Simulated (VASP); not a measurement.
Wanted: an ASE script for a VASP 6.6.1 run.

- Task: band structure
- Functional: PBEsol
- Potentials or basis: VASP PAW PBE potentials, release 64 (Lu_3, P), 4f in core
- Cutoff: 520 eV
- k mesh: 8 × 8 × 8
- Occupations: gaussian, width 0.01 eV
- Spin: no spin polarisation
- Further INCAR settings: ALGO = Normal; EDIFF = 1.00e-07; NBANDS = 14; ISYM = 0

The structure of LuP lies in LuP.cif:

```cif
data_LuP
_cell_length_a 3.90585631
_cell_length_b 3.90585631
_cell_length_c 3.90585631
_cell_angle_alpha 60.00000000
_cell_angle_beta 60.00000000
_cell_angle_gamma 60.00000000
_space_group_name_H-M_alt 'P1'
_space_group_name_Hall 'P 1'
_space_group_IT_number 1
loop_
_space_group_symop_operation_xyz
'x,y,z'
loop_
_atom_site_label
_atom_site_type_symbol
_atom_site_symmetry_multiplicity
_atom_site_Wyckoff_symbol
_atom_site_fract_x
_atom_site_fract_y
_atom_site_fract_z
_atom_site_occupancy
Lu1 Lu 1 a 0.0000000000 0.0000000000 0.0000000000 1
P1 P 1 a 0.5000000000 0.5000000000 0.5000000000 1
```

The cell comes from a database or a generator and needn't be the stable form of this composition.

These files were run (other wordings do the same):

run.py

```python
from ase.calculators.vasp import Vasp
from ase.dft.bandgap import bandgap
from ase.io import read

atoms = read('LuP.cif')
calc = Vasp(
    directory='calc',
    xc='pbesol',
    pp='PBE',
    setups='recommended',
    prec='Accurate',
    encut=520,
    ediff=1e-07,
    ismear=0,
    sigma=0.01,
    lreal=False,
    lasph=True,
    nelm=80,
    algo='Normal',
    isif=2,
    lwave=False,
    lcharg=True,
    kpts=[8, 8, 8],
    gamma=True,
    nbands=14,
)
atoms.calc = calc

print('energy (eV):', atoms.get_potential_energy())
print('free energy (eV):', atoms.get_potential_energy(force_consistent=True))
efermi = calc.get_fermi_level()
print('Fermi level (eV):', efermi)
path = atoms.cell.bandpath(npoints=60, eps=1e-4)
print('path:', path.path)
calc.set(kpts=path.kpts, reciprocal=True, icharg=11, isym=0, lcharg=False)
calc.calculate(atoms)
print('gap on the path (eV):', bandgap(calc, efermi=efermi)[0])
print('direct gap on the path (eV):', bandgap(calc, efermi=efermi, direct=True)[0])
```

Potentials or basis: VASP PAW PBE potentials, release 64 (Lu_3, P), 4f in core.

Command:

```bash
$ python run.py
```

It gave:

The band gap along the path is none (metal or under the smearing width).

Caveat: the log is that of the step along the path at fixed density, whose energy, stress, charges and moments have no meaning; spin-orbit coupling is left out, which moves the levels of the heavy elements.

Wall time 45 s on 1 thread of Intel(R) Xeon(R) Platinum 8259CL CPU @ 2.50GHz (Skylake/Cascade Lake) (shared host), peak memory 0.18 GiB.
